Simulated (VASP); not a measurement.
# Te2Pd (Merenskyite): relaxation of cell and atoms with PBE

Crystal: Te2Pd (Merenskyite).

```
CELL_PARAMETERS angstrom
4.10232 0.00000 0.00000
-2.05116 3.55271 0.00000
0.00000 0.00000 5.20905
ATOMIC_POSITIONS crystal
Te 0.33333 0.66667 0.26144
Te 0.66667 0.33333 0.73856
Pd 0.00000 0.00000 0.00000
```

```json
{
  "Program": "VASP 6.6.1",
  "Task": "relaxation of cell and atoms",
  "Functional": "PBE",
  "Potentials or basis": "VASP PAW PBE potentials, release 64 (Te, Pd)",
  "Cutoff": "300 eV",
  "k mesh": "6 × 6 × 4",
  "Occupations": "methfessel-paxton, width 0.1 eV",
  "Spin": "no spin polarisation",
  "Further INCAR settings": "ALGO = Normal; EDIFF = 1e-07; IBRION = 2; EDIFFG = -0.005; NSW = 90; ISIF = 3"
}
```

```
Relaxed volume                         : 25.29 Å³/atom
Relaxed cell                           : a = 4.101 Å, b = 4.101 Å, c = 5.208 Å, α = 90.00°, β = 90.00°, γ = 120.00°
Space group after relaxing (to 0.05 Å) : P-3m1 (No. 164)
Energy gained by relaxing              : 0.0 meV/atom
Ionic steps                            : 3
Pressure after relaxing                : 0.0 GPa
Band gap on the k mesh                 : none (metal or under the smearing width)
```

Final structure:
```yaml
crystal:
  lattice:
    - [4.10113, 0.00000, 0.00000]
    - [-2.05057, 3.55169, 0.00000]
    - [0.00000, 0.00000, 5.20802]
  atoms:
    - { symbol: Te, position: [0.33333, 0.66667, 0.26139] }
    - { symbol: Te, position: [0.66667, 0.33333, 0.73861] }
    - { symbol: Pd, position: [0.00000, 0.00000, 0.00000] }
```

Levels at points of the mesh, in eV from the Fermi level:
| k point | band 8 | band 9 | band 10 | band 11 | band 12 | band 13 | band 14 | band 15 |
| --- | --- | --- | --- | --- | --- | --- | --- | --- |
| (0.00, 0.00, 0.00) | -2.29 | -0.16 | -0.16 | 0.62 | 0.62 | 1.71 | 3.06 | 4.87 |
| (0.50, 0.00, 0.00) | -3.02 | -3.02 | -2.84 | -2.37 | 0.01 | 2.16 | 3.87 | 5.77 |
| (0.00, 0.00, 0.50) | -1.92 | -0.99 | -0.92 | -0.92 | 1.72 | 1.72 | 4.60 | 5.40 |
| (0.50, 0.00, 0.50) | -3.05 | -2.79 | -1.88 | -0.38 | 0.14 | 1.15 | 4.75 | 4.97 |

It took 17 s on 1 thread of Intel(R) Xeon(R) Platinum 8488C (Sapphire Rapids) (shared host), peak memory 0.15 GiB.

Caveat: the cutoff is under 1.25 times the usual one of these potentials, so pressure, stress and relaxed cells hold a basis-set (Pulay) error. Spin-orbit coupling is left out, which matters for the levels of Te.
